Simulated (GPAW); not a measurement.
Crystal: Sb.

```
Sb
1.0
    -1.57654    1.57654    2.71194
     1.57654   -1.57654    2.71194
     1.57654    1.57654   -2.71194
Sb
1
Direct
  0.00000 0.00000 0.00000
```

This isn't the form of Sb at room conditions, which is rhombohedral.

```yaml
Program: GPAW 26.7.0
Task: relaxation of cell and atoms
Functional: PBEsol
Dispersion: D4
Potentials_or_basis: PAW data sets generated in the run's folder for this functional
Cutoff: 600 eV
Basis: pw
k_mesh: 9 × 9 × 9
Occupations: fermi-dirac, width 0.05 eV
Spin: no spin polarisation
```

At the start: pressure -3.4 GPa; volume 26.96 Å³/atom.

**Question.** How do energy, volume and symmetry change on relaxing?

**Answer.** Over 4 steps the energy falls by 15.2 meV/atom and the volume is 25.62 Å³/atom (-5.0 %); space group I4/mmm (No. 139, to 0.05 Å).

Step by step:
| step | energy change (eV) | largest force (eV/Å) | pressure (GPa) | volume (Å³) |
| --- | --- | --- | --- | --- |
| 1 | 0.0000 | 0.0000 | -3.37 | 26.96 |
| 2 | -0.0109 | 0.0000 | -1.87 | 26.31 |
| 3 | -0.0152 | 0.0000 | 0.16 | 25.57 |
| 4 | -0.0152 | 0.0000 | -0.01 | 25.62 |

Final structure:
```xyz
1
Lattice="-1.5474 1.5474 2.6752 1.5474 -1.5474 2.6752 1.5474 1.5474 -2.6752" Properties=species:S:1:pos:R:3 pbc="T T T"
Sb    0.0000    0.0000    0.0000
```

Caveat: the real-space grid changes only in steps as the cell moves; pairwise dispersion overbinds metals, which lowers pressure and volume.

The PBEsol+D4 cell relaxation behind this took 46 s of wall time on one thread of Arm Neoverse V2. The host was shared with other jobs, which can slow a run.
